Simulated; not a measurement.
**LuAs (Fm-3m): equation of state**

The task here is to estimate one member of a computed series from the others.

Method: DFT PBE, scalar-relativistic, plane waves, PAW.

## Starting point

The structure is cubic, space group Fm-3m (No. 225). Conventional cell: a = 5.698 Å, b = 5.698 Å, c = 5.698 Å, α = 90.00°, β = 90.00°, γ = 90.00°. Lu (site symmetry m-3m) has 6 As at 2.85 Å as nearest neighbours. Around As (site symmetry m-3m) lie 6 Lu at 2.85 Å.

As a file:

```
Lu As
1.0
     0.00000    2.84908    2.84908
     2.84908    0.00000    2.84908
     2.84908    2.84908    0.00000
Lu As
1 1
Cartesian
  2.8491 2.8491 2.8491
  0.0000 0.0000 0.0000
```

An earlier run at PBE left this cell at 23.127 Å³/atom and 0.00 GPa (10×10×10 mesh).

Volume factors to run: 0.980, 1.020, 0.960, 1.040.

The first run:

File input.yaml:

```yaml
crystal:
  lattice:
    - [0.0, 2.8299546513, 2.8299546513]
    - [2.8299546513, 0.0, 2.8299546513]
    - [2.8299546513, 2.8299546513, 0.0]
  atoms:
    - { symbol: Lu, position: [0.5, 0.5, 0.5] }
    - { symbol: As, position: [0.0, 0.0, 0.0] }
basis:
  ecutwfc: 420
  ecutrho_ratio: 4
kpoints:
  mp_grid: { grid: [10, 10, 10] }
hamiltonian:
  xc: pbe
scf:
  occupations: { method: gaussian, width: 0.05 }
output:
  forces: true
  stress: true
  eigenvalues: true
```

Launch:

```console
$ dft run input.yaml --threads 1 --pin off --max-ram 2560MiB --backend cpu --events-out ev --progress --plain --runs-dir out
```

Among the steps run: Volume × 0.980; Scaling the volume by 1.020; At 0.960 of the relaxed volume; At 1.040 of the relaxed volume.

One table of the session follows, with a row left open; its other results are not shown here.

It belongs to the step «The fit». 

| volume (Å³/atom) | energy (meV/atom) | pressure (GPa) |
| --- | --- | --- |
| 22.202 | 9.50 | 3.42 |
| 22.664 | ? | ? |
| 23.127 | 0.00 | 0.00 |
| 23.589 | 2.14 | -1.49 |
| 24.052 | 8.42 | -2.85 |

Q: Estimate the row for volume (Å³/atom) = 22.664 from the others.

Worked estimate for «energy (meV/atom)». A straight line through the neighbours (22.202, 9.50) and (23.127, 0.00) gives 9.50 + (0.00 − 9.50) × (22.664 − 22.202) / (23.127 − 22.202) = 4.76; a parabola fitted to 3 rows on both sides gives 2.46.

As computed: energy (meV/atom): 2.29; pressure (GPa): 1.62. In «energy (meV/atom)» the line misses by +2.47 and the parabola by +0.17.

Time and hardware: 5 of the runs behind this (PBE single point; inputs of 2 atoms) needed 1.7 to 16 s of wall time each (median 1.9 s), on one thread of Intel Xeon 6975P-C (Granite Rapids). The hosts were shared, so the times are rough. The program was a development build.
